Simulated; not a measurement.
# What a change of settings does to a run on ZnPt

The cell is COD entry 1522602, as deposited and not checked against the literature; nothing was relaxed. The listed cell was then made from it by scaling, straining or moving an atom.

First run: DFT, PBE, PAW with the program's default frozen-core files, scalar-relativistic.

Command: `dft run input.yaml --threads 1 --pin off --max-ram 2048MiB --backend cpu --events-out ev --progress --plain --runs-dir out` The run took 3.6 s on 1 thread of Intel(R) Xeon(R) 6975P-C (Granite Rapids) (shared host), peak memory 0.5 GiB.

```yaml
crystal:
  lattice:
    - [2.864, -0.02148, 0.0]
    - [-0.02148, 2.864, 0.0]
    - [0.0, 0.0, 3.51]
  atoms:
    - { symbol: Zn, position: [0.5, 0.5, 0.5] }
    - { symbol: Pt, position: [0.0, 0.0, 0.0] }
kpoints:
  mp_grid: { grid: [11, 11, 9] }
scf:
  occupations: { method: fermi_dirac, width: 0.05 }
hamiltonian:
  xc: pbe
  pseudopotentials: { kind: paw }
output:
  forces: true
  stress: true
  eigenvalues: true
  efg: { contact_densities: true }
```

Result: converged; pressure 2.51 GPa; no gap on the k mesh; 6 SCF iterations.

Spin–orbit coupling is left out, though it moves levels of the heavy atoms by tenths of an eV or more.

The input is then changed:

```diff
@@ -19,3 +19,5 @@
   eigenvalues: true
   efg: { contact_densities: true }
+basis:
+  ecutwfc: "44.1 Ry"
```

Problem. Predict the outcome of the changed run.

Solution. It converged; energy at zero smearing -2.4 meV/atom from the first run; pressure 2.48 GPa; no gap on the k mesh; 6 SCF iterations.
